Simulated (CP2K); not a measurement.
# ZrSnTe (P4/nmm) in CP2K: equation of state, part 2 of 2

CP2K 2026.2. Earlier steps stand in the parts before.

## 3. Single point, PBEsol, 24.09 Å³/atom (volume scaled by 0.98)

zrsnte_eos.inp

```
&GLOBAL
  PROJECT zrsnte_eos
  RUN_TYPE ENERGY_FORCE
  PRINT_LEVEL LOW
&END GLOBAL
&FORCE_EVAL
  METHOD QS
  STRESS_TENSOR ANALYTICAL
  &DFT
    BASIS_SET_FILE_NAME BASIS_MOLOPT_UZH
    POTENTIAL_FILE_NAME POTENTIAL_UZH
    WFN_RESTART_FILE_NAME previous-RESTART.kp
    &MGRID
      CUTOFF 450
      REL_CUTOFF 60
      NGRIDS 4
    &END MGRID
    &QS
      METHOD GPW
      EPS_DEFAULT 1.0E-10
    &END QS
    &KPOINTS
      SCHEME MONKHORST-PACK 7 7 3
      GAMMA_CENTERED T
      SYMMETRY T
      SYMMETRY_BACKEND SPGLIB
    &END KPOINTS
    &SCF
      SCF_GUESS RESTART
      EPS_SCF 1.0E-6
      MAX_SCF 100
      ADDED_MOS 24
      CHOLESKY OFF
      EPS_EIGVAL 1.0E-7
      &DIAGONALIZATION ON
        ALGORITHM STANDARD
      &END DIAGONALIZATION
      &MIXING ON
        METHOD BROYDEN_MIXING
        ALPHA 0.4
        BETA 1.5
        NBUFFER 8
      &END MIXING
      &SMEAR ON
        METHOD FERMI_DIRAC
        ELECTRONIC_TEMPERATURE [K] 580.226
      &END SMEAR
    &END SCF
    &XC
      &XC_FUNCTIONAL
        &GGA_X_PBE_SOL
        &END GGA_X_PBE_SOL
        &GGA_C_PBE_SOL
        &END GGA_C_PBE_SOL
      &END XC_FUNCTIONAL
    &END XC
    &PRINT
      &KPOINTS ON
      &END KPOINTS
      &MULLIKEN ON
      &END MULLIKEN
      &MO ON
        ENERGIES T
        OCCUPATION_NUMBERS T
        &EACH
          QS_SCF 0
        &END EACH
        ADD_LAST NUMERIC
      &END MO
    &END PRINT
  &END DFT
  &SUBSYS
    &CELL
      A 4.0695812552 0.0000000000 0.0000000000
      B 0.0000000000 4.0695812552 0.0000000000
      C 0.0000000000 0.0000000000 8.7268694571
      PERIODIC XYZ
    &END CELL
    &COORD
      SCALED
      Te  0.0000000000 0.5000000000 0.3805865400
      Te  0.5000000000 0.0000000000 0.6194134600
      Sn  0.5000000000 0.5000000000 0.0000000000
      Sn  0.0000000000 0.0000000000 0.0000000000
      Zr  0.0000000000 0.5000000000 0.7364346300
      Zr  0.5000000000 0.0000000000 0.2635653700
    &END COORD
    &KIND Te
      BASIS_SET TZVP-MOLOPT-PBE-GTH-q6
      POTENTIAL GTH-PBE-q6
    &END KIND
    &KIND Sn
      BASIS_SET TZVP-MOLOPT-PBE-GTH-q4
      POTENTIAL GTH-PBE-q4
    &END KIND
    &KIND Zr
      BASIS_SET TZVP-MOLOPT-PBE-GTH-q12
      POTENTIAL GTH-PBE-q12
    &END KIND
    &PRINT
      &ATOMIC_COORDINATES ON
      &END ATOMIC_COORDINATES
      &CELL ON
      &END CELL
    &END PRINT
  &END SUBSYS
  &PRINT
    &FORCES ON
    &END FORCES
    &STRESS_TENSOR ON
    &END STRESS_TENSOR
  &END PRINT
&END FORCE_EVAL
```

Potentials or basis: POTENTIAL_UZH Te GTH-PBE-q6, Sn GTH-PBE-q4, Zr GTH-PBE-q12; TZVP-MOLOPT-PBE-GTH basis.

Run with:

```console
OMP_NUM_THREADS=1 mpirun -n 3 cp2k.psmp -i zrsnte_eos.inp -o zrsnte_eos.out
```

zrsnte_eos.out:

```text

 CP2K| version string:                                       CP2K version 2026.2
 CP2K| Input file name                                            zrsnte_eos.inp

 GLOBAL| Force Environment number                                              1
 GLOBAL| Basis set file name                                    BASIS_MOLOPT_UZH
 GLOBAL| Potential file name                                       POTENTIAL_UZH
 GLOBAL| MM Potential file name                                     MM_POTENTIAL
 GLOBAL| Coordinate file name                                      __STD_INPUT__
 GLOBAL| Method name                                                        CP2K
 GLOBAL| Project name                                                 zrsnte_eos
 GLOBAL| Run type                                                   ENERGY_FORCE
 GLOBAL| FFT library                                                       FFTW3
 GLOBAL| Diagonalization library                                       ScaLAPACK
 GLOBAL| Cholesky decomposition library                                ScaLAPACK
 GLOBAL| DGEMM library                                                      BLAS
 GLOBAL| Direct generalized diagonalization requested                          F
 GLOBAL| Matrix multiplication library                                 ScaLAPACK
 GLOBAL| Global print level                                                  LOW
 GLOBAL| Total number of message passing processes                             3
 GLOBAL| Number of threads for this process                                    1
 GLOBAL| CPU model name                                            AMD EPYC 7571

 CELL| Volume [angstrom^3]:                                           144.529975
 CELL| Vector a [angstrom]:       4.070     0.000     0.000   |a| =     4.069581
 CELL| Vector b [angstrom]:       0.000     4.070     0.000   |b| =     4.069581
 CELL| Vector c [angstrom]:       0.000     0.000     8.727   |c| =     8.726869
[... 895 lines left out ...]
       1     Te       1          5.936267                              0.063733
       2     Te       1          5.936267                              0.063733
       3     Sn       2          3.838398                              0.161602
       4     Sn       2          3.838396                              0.161604
       5     Zr       3         12.225337                             -0.225337
       6     Zr       3         12.225335                             -0.225335
 # Total charge                             44.000000                  0.000000

 !-----------------------------------------------------------------------------!

 ENERGY| Total FORCE_EVAL ( QS ) energy [hartree]           -116.574538748330795

 FORCES| Atomic forces [hartree/bohr]
 FORCES|   Atom     x               y               z               |f|
 FORCES|      1  7.96980327E-09  5.33432272E-09  1.76861401E-03   1.76861401E-03
 FORCES|      2 -7.96973200E-09 -5.33420760E-09 -1.76865996E-03   1.76865996E-03
 FORCES|      3 -1.98632581E-10 -2.60534664E-09  4.06579663E-08   4.07418398E-08
 FORCES|      4  1.99251197E-10  2.60473449E-09  2.43009646E-08   2.44409743E-08
 FORCES|      5  1.22121798E-09 -3.63387720E-09 -2.95391350E-03   2.95391350E-03
 FORCES|      6 -1.22100176E-09  3.63368105E-09  2.95389437E-03   2.95389437E-03
 FORCES| Sum     9.06101812E-13 -6.93174946E-13 -1.24264360E-10
 FORCES| Total atomic force                                       1.24269596E-10

 STRESS| Analytical stress tensor [bar]
 STRESS|                        x                   y                   z
 STRESS|      x        1.54404996227E+04   3.07304470634E-03   1.57471564429E-03
 STRESS|      y        3.07304470634E-03   1.54406191331E+04  -6.29260285339E-03
 STRESS|      z        1.57471564429E-03  -6.29260285339E-03   1.29763380582E+04
 STRESS| 1/3 Trace                                             1.46191522713E+04
 STRESS| Determinant                                           3.09370009645E+12

 STRESS| Eigenvectors and eigenvalues of the analytical stress tensor [bar]
 STRESS|                        1                   2                   3
 STRESS| Eigenvalues   1.29763380582E+04   1.54404995437E+04   1.54406192120E+04
 STRESS|      x          -0.000000639050      0.999670004824      0.025688157871
 STRESS|      y           0.000002553526     -0.025688157870      0.999670004821
 STRESS|      z           0.999999999997      0.000000704435     -0.000002536267
```

Hardware: 3 MPI ranks of AMD EPYC, shared host.

Results:

```
Free energy            : -3172.1545 eV
Pressure               : 1.5 GPa
Largest force          : 0.152 eV/Å
Band gap on the k mesh : 0.11 eV, indirect (least direct gap 0.36 eV)
Mulliken charges       : Te +0.06; Sn +0.16; Zr -0.23 e
```

Caveat: Mulliken charges move with the basis; with these potentials and basis sets, volumes of gold and of layered tellurides can stand 1.5 % and more from those of plane-wave programs; the potentials were made for another functional, which shifts forces and pressure; spin-orbit coupling is left out, which moves the levels of the heavy elements; an odd mesh through Γ misses points on the zone boundary, where band edges often lie; the basis of atomic orbitals isn't converged, which shifts pressures, moduli and gaps.

## 4. Single point, PBEsol, 25.07 Å³/atom (volume scaled by 1.02)

zrsnte_eos.inp, as its differences from that of step 3:

```diff
@@ -73,5 +73,5 @@
     &CELL
-      A 4.0695812552 0.0000000000 0.0000000000
-      B 0.0000000000 4.0695812552 0.0000000000
-      C 0.0000000000 0.0000000000 8.7268694571
+      A 4.1242130260 0.0000000000 0.0000000000
+      B 0.0000000000 4.1242130260 0.0000000000
+      C 0.0000000000 0.0000000000 8.8440226239
       PERIODIC XYZ
```

Run with:

```console
OMP_NUM_THREADS=1 mpirun -n 3 cp2k.psmp -i zrsnte_eos.inp -o zrsnte_eos.out
```

It converged, with:

- Free energy: -3172.1416 eV
- Pressure: -2.0 GPa
- Largest force: 0.088 eV/Å
- Band gap on the k mesh: 0.11 eV, indirect (least direct gap 0.39 eV)
- Mulliken charges: Te +0.04; Sn +0.15; Zr -0.19 e

Caveat: Mulliken charges move with the basis; with these potentials and basis sets, volumes of gold and of layered tellurides can stand 1.5 % and more from those of plane-wave programs; the potentials were made for another functional, which shifts forces and pressure; spin-orbit coupling is left out, which moves the levels of the heavy elements; an odd mesh through Γ misses points on the zone boundary, where band edges often lie; the basis of atomic orbitals isn't converged, which shifts pressures, moduli and gaps.

## 5. Single point, PBEsol, 23.60 Å³/atom (volume scaled by 0.96)

zrsnte_eos.inp, as its differences from that of step 4:

```diff
@@ -73,5 +73,5 @@
     &CELL
-      A 4.1242130260 0.0000000000 0.0000000000
-      B 0.0000000000 4.1242130260 0.0000000000
-      C 0.0000000000 0.0000000000 8.8440226239
+      A 4.0417065362 0.0000000000 0.0000000000
+      B 0.0000000000 4.0417065362 0.0000000000
+      C 0.0000000000 0.0000000000 8.6670945027
       PERIODIC XYZ
```

Run with:

```console
OMP_NUM_THREADS=1 mpirun -n 3 cp2k.psmp -i zrsnte_eos.inp -o zrsnte_eos.out
```

The run converged. Its results:

```yaml
Free_energy: -3172.1090 eV
Pressure: 3.5 GPa
Largest_force: 0.188 eV/Å
Band_gap_on_the_k_mesh: 0.11 eV, indirect (least direct gap 0.35 eV)
Mulliken_charges: Te +0.08; Sn +0.17; Zr -0.24 e
```

Caveat: Mulliken charges move with the basis; with these potentials and basis sets, volumes of gold and of layered tellurides can stand 1.5 % and more from those of plane-wave programs; the potentials were made for another functional, which shifts forces and pressure; spin-orbit coupling is left out, which moves the levels of the heavy elements; an odd mesh through Γ misses points on the zone boundary, where band edges often lie; the basis of atomic orbitals isn't converged, which shifts pressures, moduli and gaps.

## 6. Single point, PBEsol, 25.56 Å³/atom (volume scaled by 1.04)

zrsnte_eos.inp, as its differences from that of step 5:

```diff
@@ -73,5 +73,5 @@
     &CELL
-      A 4.0417065362 0.0000000000 0.0000000000
-      B 0.0000000000 4.0417065362 0.0000000000
-      C 0.0000000000 0.0000000000 8.6670945027
+      A 4.1509943805 0.0000000000 0.0000000000
+      B 0.0000000000 4.1509943805 0.0000000000
+      C 0.0000000000 0.0000000000 8.9014529515
       PERIODIC XYZ
```

Potentials or basis: POTENTIAL_UZH Te GTH-PBE-q6, Sn GTH-PBE-q4, Zr GTH-PBE-q12; TZVP-MOLOPT-PBE-GTH basis.

Run with:

```console
OMP_NUM_THREADS=1 mpirun -n 3 cp2k.psmp -i zrsnte_eos.inp -o zrsnte_eos.out
```

It converged, with:

- Free energy: -3172.0903 eV
- Pressure: -3.5 GPa
- Largest force: 0.060 eV/Å
- Band gap on the k mesh: 0.11 eV, indirect (least direct gap 0.40 eV)
- Mulliken charges: Te +0.03; Sn +0.15; Zr -0.18 e

Caveat: Mulliken charges move with the basis; with these potentials and basis sets, volumes of gold and of layered tellurides can stand 1.5 % and more from those of plane-wave programs; the potentials were made for another functional, which shifts forces and pressure; spin-orbit coupling is left out, which moves the levels of the heavy elements; an odd mesh through Γ misses points on the zone boundary, where band edges often lie; the basis of atomic orbitals isn't converged, which shifts pressures, moduli and gaps.

## 7. Single point, PBEsol, 23.11 Å³/atom (volume scaled by 0.94)

zrsnte_eos.inp, as its differences from that of step 6:

```diff
@@ -73,5 +73,5 @@
     &CELL
-      A 4.1509943805 0.0000000000 0.0000000000
-      B 0.0000000000 4.1509943805 0.0000000000
-      C 0.0000000000 0.0000000000 8.9014529515
+      A 4.0134419294 0.0000000000 0.0000000000
+      B 0.0000000000 4.0134419294 0.0000000000
+      C 0.0000000000 0.0000000000 8.6064834672
       PERIODIC XYZ
```

Run with:

```console
OMP_NUM_THREADS=1 mpirun -n 3 cp2k.psmp -i zrsnte_eos.inp -o zrsnte_eos.out
```

Results (log left out):

```
Free energy            : -3172.0233 eV
Pressure               : 5.8 GPa
Largest force          : 0.227 eV/Å
Band gap on the k mesh : 0.11 eV, indirect (least direct gap 0.33 eV)
Mulliken charges       : Te +0.09; Sn +0.17; Zr -0.26 e
```

Caveat: Mulliken charges move with the basis; with these potentials and basis sets, volumes of gold and of layered tellurides can stand 1.5 % and more from those of plane-wave programs; the potentials were made for another functional, which shifts forces and pressure; spin-orbit coupling is left out, which moves the levels of the heavy elements; an odd mesh through Γ misses points on the zone boundary, where band edges often lie; the basis of atomic orbitals isn't converged, which shifts pressures, moduli and gaps.

## 8. Single point, PBEsol, 26.05 Å³/atom (volume scaled by 1.06)

zrsnte_eos.inp, as its differences from that of step 7:

```diff
@@ -73,5 +73,5 @@
     &CELL
-      A 4.0134419294 0.0000000000 0.0000000000
-      B 0.0000000000 4.0134419294 0.0000000000
-      C 0.0000000000 0.0000000000 8.6064834672
+      A 4.1774345480 0.0000000000 0.0000000000
+      B 0.0000000000 4.1774345480 0.0000000000
+      C 0.0000000000 0.0000000000 8.9581516327
       PERIODIC XYZ
```

Run with:

```console
OMP_NUM_THREADS=1 mpirun -n 3 cp2k.psmp -i zrsnte_eos.inp -o zrsnte_eos.out
```

Results (log left out):

- Free energy: -3172.0132 eV
- Pressure: -4.8 GPa
- Largest force: 0.036 eV/Å
- Band gap on the k mesh: 0.07 eV, indirect (least direct gap 0.41 eV)
- Mulliken charges: Te +0.02; Sn +0.14; Zr -0.16 e

Caveat: Mulliken charges move with the basis; with these potentials and basis sets, volumes of gold and of layered tellurides can stand 1.5 % and more from those of plane-wave programs; the potentials were made for another functional, which shifts forces and pressure; spin-orbit coupling is left out, which moves the levels of the heavy elements; an odd mesh through Γ misses points on the zone boundary, where band edges often lie; the basis of atomic orbitals isn't converged, which shifts pressures, moduli and gaps.

## 9. Equation of state, PBEsol

Potentials or basis: POTENTIAL_UZH Te GTH-PBE-q6, Sn GTH-PBE-q4, Zr GTH-PBE-q12; TZVP-MOLOPT-PBE-GTH basis.

This step only gathers the single runs of the series.

What came out:

```
Equilibrium volume                        : 24.47 Å³/atom
Bulk modulus at fixed shape and positions : 89 GPa
Pressure derivative of the bulk modulus   : 4.5
```

Energy against volume, from the lowest point:
```csv
volume (Å³/atom),energy (meV/atom)
23.105,23.47
23.597,9.19
24.088,1.60
24.580,0.00
25.072,3.75
25.563,12.31
26.055,25.15
```

Caveat: with these potentials and basis sets, volumes of gold and of layered tellurides can stand 1.5 % and more from those of plane-wave programs; the cell was scaled at fixed shape and fractional positions, which overstates the stiffness of a crystal with free parameters, most of all of layers and chains; the potentials were made for another functional, which shifts forces and pressure; the basis of atomic orbitals isn't converged, which shifts pressures, moduli and gaps.
